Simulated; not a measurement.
Set up this calculation, as the native input.

| Property | Result |
| --- | --- |
| Task | single point |
| Functional | PBE |
| Potentials or basis | built-in PAW |
| Cutoff | 420 eV (not typed: the program's choice for these potentials) |
| k mesh | 9 × 9 × 9 |
| Occupations | gaussian, width 0.011 eV |
| Spin | no spin polarisation |

The system is CaGe2Pd2.

```xyz
5
Lattice="-2.1546 2.1546 5.0561 2.1546 -2.1546 5.0561 2.1546 2.1546 -5.0561" Properties=species:S:1:pos:R:3 pbc="T T T"
Pd    2.1546    0.0000    2.5280
Pd    0.0000    2.1546    2.5280
Ge    0.0000    0.0000    6.3078
Ge    0.0000    0.0000    3.8043
Ca    0.0000    0.0000    0.0000
```

The cell is a database's computed one.

These files were run (other wordings do the same):

input.yaml

```yaml
crystal:
  lattice:
    - [-2.1545804327, 2.1545804327, 5.0560525547]
    - [2.1545804327, -2.1545804327, 5.0560525547]
    - [2.1545804327, 2.1545804327, -5.0560525547]
  atoms:
    - { symbol: Pd, position: [0.25, 0.75, 0.5] }
    - { symbol: Pd, position: [0.75, 0.25, 0.5] }
    - { symbol: Ge, position: [0.6237858, 0.6237858, 0.0] }
    - { symbol: Ge, position: [0.3762142, 0.3762142, 0.0] }
    - { symbol: Ca, position: [0.0, 0.0, 0.0] }
hamiltonian:
  xc: pbe
  pseudopotentials: { kind: paw }
kpoints:
  mp_grid: { grid: [9, 9, 9] }
scf:
  occupations: { method: gaussian, width: 0.011 }
output:
  forces: true
  stress: true
  eigenvalues: true
```

Potentials or basis: built-in PAW.

Launch:

```sh
$ dft run input.yaml --threads 2 --pin off --max-ram 5632MiB --backend cpu --events-out ev --progress --plain --runs-dir out
```

It gave:

- Pressure: 2.6 GPa
- Largest force: 0.083 eV/Å
- Band gap on the k mesh: none (metal or under the smearing width)

Wall time 8.2 s on 2 threads of Intel(R) Xeon(R) Platinum 8259CL CPU @ 2.50GHz (Skylake/Cascade Lake), on a shared host, peak memory 0.61 GiB.
